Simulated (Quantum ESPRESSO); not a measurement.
# TiAu (Pm-3m) in Quantum ESPRESSO: single point with PBEsol

Aim: the single point of TiAu with PBEsol.

Program: Quantum ESPRESSO 7.5. These are calculated values, not measurements. Logs are shortened: lines on timing, memory, paths and dates and some standing lists are left out, and cuts for length are marked.

### 1 The crystal as given

Symmetry: Pm-3m, No. 221, cubic system. The conventional cell has a = 3.254 Å, b = 3.254 Å, c = 3.254 Å, α = 90.00°, β = 90.00°, γ = 90.00°. Au (site symmetry m-3m) is surrounded by 8 Ti at 2.82 Å. Ti (site symmetry m-3m) has 8 Au at 2.82 Å as nearest neighbours.

Measurements of this composition are mostly on another form, of space group No. 51.

### 2 Single point, PBEsol

run.py reads:

```python
import numpy as np
from ase.calculators.espresso import Espresso, EspressoProfile
from ase import Atoms

atoms = Atoms(['Au', 'Ti'],
              cell=[[3.254, 0.0, 0.0], [0.0, 3.254, 0.0], [0.0, 0.0, 3.254]],
              scaled_positions=[[0.0, 0.0, 0.0], [0.5, 0.5, 0.5]],
              pbc=True)

input_data = {
    'control': {'calculation': 'scf', 'prefix': 'pwscf', 'outdir': './tmp', 'tprnfor': True, 'tstress': True, 'disk_io': 'nowf'},
    'system': {'ecutwfc': 45.0, 'ecutrho': 360.0, 'nbnd': 18, 'occupations': 'smearing', 'smearing': 'fd', 'degauss': 0.00367493},
    'electrons': {'conv_thr': 4e-10, 'electron_maxstep': 120, 'mixing_beta': 0.5},
}
pseudopotentials = {'Au': 'au_pbesol_v1.uspp.F.UPF', 'Ti': 'ti_pbesol_v1.4.uspp.F.UPF'}
profile = EspressoProfile(command='mpirun -n 2 pw.x -nk 2', pseudo_dir='pseudo')
dft = Espresso(profile=profile, input_data=input_data, pseudopotentials=pseudopotentials, kpts=(8, 8, 8), koffset=(0, 0, 0))
atoms.calc = dft

print(f'energy {atoms.get_potential_energy():.8f} eV')
print('forces (eV/A)')
print(np.round(atoms.get_forces(), 6))
print('stress (eV/A^3, Voigt)')
print(np.round(atoms.get_stress(), 8))
print(f'Fermi level {dft.get_fermi_level():.4f} eV')
```

Potentials or basis: GBRV 1.5 PBEsol.

On the command line:

```bash
$ OMP_NUM_THREADS=1 python run.py
```

The log of the run:

```text
energy -3182.97605908 eV
forces (eV/A)
[[0. 0. 0.]
 [0. 0. 0.]]
stress (eV/A^3, Voigt)
[ 0.03291687  0.03291687  0.03291687 -0.         -0.         -0.        ]
Fermi level 14.7411 eV
```

espresso.pwi:

```text
&CONTROL
   calculation      = 'scf'
   tstress          = .true.
   tprnfor          = .true.
   outdir           = './tmp'
   prefix           = 'pwscf'
   disk_io          = 'nowf'
   pseudo_dir       = 'pseudo'
/
&SYSTEM
   nbnd             = 18
   ecutwfc          = 45.0
   ecutrho          = 360.0
   occupations      = 'smearing'
   degauss          = 0.00367493
   smearing         = 'fd'
   ntyp             = 2
   nat              = 2
   ibrav            = 0
/
&ELECTRONS
   electron_maxstep = 120
   conv_thr         = 4e-10
   mixing_beta      = 0.5
/
&IONS
/
&CELL
/
&FCP
/
&RISM
/
ATOMIC_SPECIES
Au 196.966569 au_pbesol_v1.uspp.F.UPF
Ti 47.867 ti_pbesol_v1.4.uspp.F.UPF

K_POINTS automatic
8 8 8  0 0 0

CELL_PARAMETERS angstrom
3.25400000000000 0.00000000000000 0.00000000000000
0.00000000000000 3.25400000000000 0.00000000000000
0.00000000000000 0.00000000000000 3.25400000000000

ATOMIC_POSITIONS angstrom
Au 0.0000000000 0.0000000000 0.0000000000  
Ti 1.6270000000 1.6270000000 1.6270000000
```

espresso.pwo:

```text
This program is part of the open-source Quantum ESPRESSO suite
     for quantum simulation of materials; please cite
         "P. Giannozzi et al., J. Phys.:Condens. Matter 21 395502 (2009);
         "P. Giannozzi et al., J. Phys.:Condens. Matter 29 465901 (2017);
         "P. Giannozzi et al., J. Chem. Phys. 152 154105 (2020);
     in publications or presentations arising from this work. More details at

Warning: card &CELL ignored
Warning: card &FCP ignored
Warning: card &RISM ignored

     Message from routine setup:
     using ibrav=0 with symmetry is DISCOURAGED, use correct ibrav instead

     K-points division:     npool     =       2
     Subspace diagonalization in iterative solution of the eigenvalue problem:
     a serial algorithm will be used

     G-vector sticks info
     --------------------
     sticks:   dense  smooth     PW     G-vecs:    dense   smooth      PW
     Sum        1085     545    177                26865     9459    1743

     Using Slab Decomposition

     bravais-lattice index     =            0
     lattice parameter (alat)  =       6.1492  a.u.
     unit-cell volume          =     232.5141 (a.u.)^3
     number of atoms/cell      =            2
     number of atomic types    =            2
     number of electrons       =        23.00
     number of Kohn-Sham states=           18
     kinetic-energy cutoff     =      45.0000  Ry
     charge density cutoff     =     360.0000  Ry
     scf convergence threshold =      4.0E-10
     mixing beta               =       0.5000
     number of iterations used =            8  plain     mixing
     Exchange-correlation= SLA  PW   PSX  PSC
                           (   1   4  10   8   0   0   0)

     celldm(1)=   6.149169  celldm(2)=   0.000000  celldm(3)=   0.000000
     celldm(4)=   0.000000  celldm(5)=   0.000000  celldm(6)=   0.000000

     crystal axes: (cart. coord. in units of alat)
               a(1) = (   1.000000   0.000000   0.000000 )
               a(2) = (   0.000000   1.000000   0.000000 )
               a(3) = (   0.000000   0.000000   1.000000 )

     reciprocal axes: (cart. coord. in units 2 pi/alat)
               b(1) = (  1.000000  0.000000  0.000000 )
               b(2) = (  0.000000  1.000000  0.000000 )
               b(3) = (  0.000000  0.000000  1.000000 )

     PseudoPot. # 1 for Au read from file:
[... 44 lines left out ...]
        k(    2) = (   0.0000000   0.0000000   0.1250000), wk =   0.0234375
        k(    3) = (   0.0000000   0.0000000   0.2500000), wk =   0.0234375
        k(    4) = (   0.0000000   0.0000000   0.3750000), wk =   0.0234375
        k(    5) = (   0.0000000   0.0000000  -0.5000000), wk =   0.0117188
        k(    6) = (   0.0000000   0.1250000   0.1250000), wk =   0.0468750
[... 27 lines left out ...]
        k(   34) = (   0.3750000  -0.5000000  -0.5000000), wk =   0.0234375
        k(   35) = (  -0.5000000  -0.5000000  -0.5000000), wk =   0.0039062

     Dense  grid:    26865 G-vectors     FFT dimensions: (  40,  40,  40)

     Smooth grid:     9459 G-vectors     FFT dimensions: (  27,  27,  27)

     Check: negative core charge=   -0.000006

     Initial potential from superposition of free atoms

     starting charge      21.9998, renormalised to      23.0000

     negative rho (up, down):  7.819E-04 0.000E+00
     Starting wfcs are   19 randomized atomic wfcs

     Self-consistent Calculation

     iteration #  1     ecut=    45.00 Ry     beta= 0.50
     Davidson diagonalization with overlap
     ethr =  1.00E-02,  avg # of iterations =  2.8

     negative rho (up, down):  4.067E-04 0.000E+00
[... 112 lines left out ...]
     iteration # 14     ecut=    45.00 Ry     beta= 0.50
     Davidson diagonalization with overlap
     ethr =  2.33E-10,  avg # of iterations =  2.5

     negative rho (up, down):  5.783E-04 0.000E+00

     End of self-consistent calculation

          k = 0.0000 0.0000 0.0000 (  1213 PWs)   bands (ev):

   -42.5244 -18.8023 -18.8023 -18.8023   6.0390   8.4896   8.4896  10.3540
    10.3540  10.3540  14.9891  14.9891  16.6712  16.6712  16.6712  21.3985
    21.3985  21.3985
[... 195 lines left out ...]
   -42.4946 -18.9055 -18.9055 -18.8865   8.9189   9.0956   9.0956  10.7299
    11.4043  12.8247  12.9584  12.9584  16.6311  16.9150  17.7478  20.4792
    20.4792  22.0710

          k =-0.5000-0.5000-0.5000 (  1208 PWs)   bands (ev):

   -42.4931 -18.9044 -18.9044 -18.9044   9.0242   9.0242   9.0242  11.4108
    11.4108  12.8120  12.8120  12.8120  16.9231  16.9231  17.0606  22.2411
    22.2411  22.2411

     the Fermi energy is    14.7411 ev

!    total energy              =    -233.94444581 Ry
     estimated scf accuracy    <          2.4E-10 Ry
     smearing contrib. (-TS)   =      -0.00245611 Ry
     internal energy E=F+TS    =    -233.94198970 Ry

     The total energy is F=E-TS. E is the sum of the following terms:
     one-electron contribution =     -29.83005000 Ry
     hartree contribution      =      32.34316214 Ry
     xc contribution           =     -79.75182080 Ry
     ewald contribution        =    -156.70328104 Ry

     convergence has been achieved in  14 iterations

     negative rho (up, down):  5.783E-04 0.000E+00

     Forces acting on atoms (cartesian axes, Ry/au):

     atom    1 type  1   force =     0.00000000    0.00000000    0.00000000
     atom    2 type  2   force =     0.00000000    0.00000000    0.00000000

     Total force =     0.000000     Total SCF correction =     0.000000

     Computing stress (Cartesian axis) and pressure

     negative rho (up, down):  5.783E-04 0.000E+00
          total   stress  (Ry/bohr**3)                   (kbar)     P=      -52.74
  -0.00035851   0.00000000   0.00000000          -52.74        0.00        0.00
   0.00000000  -0.00035851   0.00000000            0.00      -52.74        0.00
   0.00000000   0.00000000  -0.00035851            0.00        0.00      -52.74

=------------------------------------------------------------------------------=
   JOB DONE.
=------------------------------------------------------------------------------=
```

Wall time 25 s (2 MPI ranks of Arm Neoverse N1, shared host); peak memory 0.28 GiB.

Results:

```
Free energy            : -3182.9763 eV
Pressure               : -5.3 GPa
Band gap on the k mesh : none (metal or under the smearing width)
```

Levels at points of the mesh, in eV from the Fermi level:
```tsv
k point	band 8	band 9	band 10	band 11	band 12	band 13	band 14	band 15	band 16	band 17
(0.00, 0.00, 0.00)	-4.39	-4.39	-4.39	0.25	0.25	1.93	1.93	1.93	6.66	6.66
(0.00, 0.00, -0.50)	-4.77	-4.10	-3.91	-2.44	-0.81	0.23	0.23	1.41	2.57	12.83
(0.00, -0.50, -0.50)	-5.20	-3.37	-2.10	-0.35	-0.35	0.68	1.91	1.91	2.13	4.97
(-0.50, -0.50, -0.50)	-3.33	-3.33	-1.93	-1.93	-1.93	2.18	2.18	2.32	7.50	7.50
```

Spin-orbit coupling is left out, which matters for the levels of Au.

### 3 For comparison

An earlier run on the cell as given: functional PBEsol; potentials or basis GBRV 1.5 PBEsol; cutoff 612 eV; density cutoff 4898 eV; k mesh 8 × 8 × 8; occupations fermi-dirac, width 0.05 eV; no spin polarisation.

- Pressure: -5.3 GPa
- Band gap on the k mesh: none (metal or under the smearing width)
